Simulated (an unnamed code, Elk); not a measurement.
## GaAs by two all-electron programs

```
Ga As
1.0
     0.00000    2.82685    2.82685
     2.82685    0.00000    2.82685
     2.82685    2.82685    0.00000
Ga As
1 1
Cartesian
  0.0000 0.0000 0.0000
  4.2403 4.2403 4.2403
```

Atoms are numbered in the order listed.

The cell is COD entry 9008845, as deposited and not checked against the literature; nothing was relaxed.

Levels of theory: DFT, PBE, all-electron LAPW, scalar-relativistic (unnamed code); DFT, PBE, all-electron APW+lo, Dirac cores, scalar-relativistic bands (Elk 11.2.3 with local patches).

For LAPW: a Γ-centred 11×11×11 k mesh, Fermi–Dirac smearing of 0.05 eV, basis error target 0.5 meV/atom, no spin polarisation. Elk uses a Γ-centred 9×9×9 k mesh, Fermi–Dirac smearing of 0.0544 eV, R·Kmax = 8 on the mean sphere radius, lmax = 10.

Levels are in eV from the valence-band top of each run, named by the unnamed code's filling and matched by band index.

```json
{"quantity": "band gap (eV)", "unnamed code": "0.521", "Elk": "0.512", "difference": "-0.009"}
{"quantity": "third level below zero at K (-0.375, 0.000, 0.375)", "unnamed code": "-6.620", "Elk": "-6.629", "difference": "-0.009"}
{"quantity": "highest filled level at K (-0.375, 0.000, 0.375)", "unnamed code": "-2.254", "Elk": "-2.257", "difference": "-0.003"}
{"quantity": "lowest empty level at K (-0.375, 0.000, 0.375)", "unnamed code": "1.970", "Elk": "1.969", "difference": "-0.001"}
{"quantity": "third empty level at K (-0.375, 0.000, 0.375)", "unnamed code": "7.961", "Elk": "7.960", "difference": "-0.001"}
{"quantity": "third level below zero at L (0.000, 0.000, 0.500)", "unnamed code": "-6.629", "Elk": "-6.635", "difference": "-0.006"}
{"quantity": "highest filled level at L (0.000, 0.000, 0.500)", "unnamed code": "-1.139", "Elk": "-1.142", "difference": "-0.003"}
{"quantity": "lowest empty level at L (0.000, 0.000, 0.500)", "unnamed code": "1.007", "Elk": "1.001", "difference": "-0.006"}
{"quantity": "third empty level at L (0.000, 0.000, 0.500)", "unnamed code": "4.648", "Elk": "4.641", "difference": "-0.007"}
{"quantity": "third level below zero at U (-0.375, -0.375, 0.250)", "unnamed code": "-6.620", "Elk": "-6.629", "difference": "-0.009"}
{"quantity": "highest filled level at U (-0.375, -0.375, 0.250)", "unnamed code": "-2.254", "Elk": "-2.257", "difference": "-0.003"}
{"quantity": "lowest empty level at U (-0.375, -0.375, 0.250)", "unnamed code": "1.970", "Elk": "1.969", "difference": "-0.001"}
{"quantity": "third empty level at U (-0.375, -0.375, 0.250)", "unnamed code": "7.961", "Elk": "7.960", "difference": "-0.001"}
```

Task: How closely do the listed levels (all under 8 eV) agree, and where least?

Result: On average within 4 meV; the largest difference is 9 meV, for the third level below zero at K (-0.375, 0.000, 0.375). Mesh, smearing or basis can differ between the runs, so the differences give a measure of numerical error and don't rank the programs.

Wall-clock times with 2 atoms in the input: unnamed code, 60 s on one thread of Arm Neoverse V1. The hosts were shared with other jobs. The unnamed code was a development build.
